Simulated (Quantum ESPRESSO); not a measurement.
Ti3Al: equation of state with LDA

The system is Ti3Al.

```xyz
4
Lattice="2.9275 0.0000 0.0000 -1.4638 2.5353 0.0000 0.0000 0.0000 9.2264" Properties=species:S:1:pos:R:3 pbc="T T T"
Ti    0.0000    1.6902    2.3011
Ti    0.0000    1.6902    6.9253
Ti    1.4638    0.8451    0.0000
Al    1.4638    0.8451    4.6132
```

The cell comes from a database or a generator and needn't be the stable form of this composition.

```
Program             : Quantum ESPRESSO 7.5
Task                : equation of state
Functional          : LDA
Potentials or basis : GBRV 1.5 LDA
Cutoff              : 612 eV
Density cutoff      : 4898 eV
k mesh              : 10 × 10 × 3
Occupations         : fermi-dirac, width 0.05 eV
Spin                : no spin polarisation
```

| Property | Result |
| --- | --- |
| Equilibrium volume | 16.06 Å³/atom (rough: see the caveat) |
| Bulk modulus at fixed shape and positions | 124 GPa (rough) |

Energy against volume, from the lowest point:
```tsv
volume (Å³/atom)	energy (meV/atom)
16.093	0.00
16.435	3.24
16.778	11.53
17.120	24.38
17.463	41.36
17.805	62.08
18.147	86.16
```

All runs of the series together: 3.7 min on 2 threads of AMD EPYC 7R43 64-Core Processor (Zen 3), on a shared host.

Caveat: the minimum lies near or beyond the end of the volumes run; the cell was scaled at fixed shape and fractional positions, which overstates the stiffness of a crystal with free parameters, most of all of layers and chains.
